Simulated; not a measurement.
MnRh:

```
Rh Mn
1.0
     3.04400    0.00000    0.00000
     0.00000    3.04400    0.00000
     0.00000    0.00000    3.04400
Rh Mn
1 1
Direct
  0.50000 0.50000 0.50000
  0.00000 0.00000 0.00000
```

Base run:

* Program: an electronic-structure code
* Functional: PBE
* Potentials or basis: built-in PAW
* Cutoff: 420 eV (not typed: the program's choice for these potentials)
* k mesh: 9 × 9 × 9
* Occupations: fermi-dirac, width 0.05 eV
* Spin: no spin polarisation

Its results: band gap on the k mesh none (metal or under the smearing width); pressure -19.3 GPa.

The run is repeated on the same cell with these changes: spin from no spin polarisation to collinear spin, ferromagnetic start. What comes out?

Band gap on the k mesh none (metal or under the smearing width); pressure -2.0 GPa; net moment 4.08 μB per cell; site moments Rh +0.52; Mn +3.48 μB.

Time and hardware: of two timed runs behind this (PBE single point; inputs of 2 atoms), the shorter took 0.44 s of wall time and the longer 0.93 s, on 2 threads of AMD EPYC 9R45 (Zen 5). The hosts were shared with other jobs. The program was a development build.
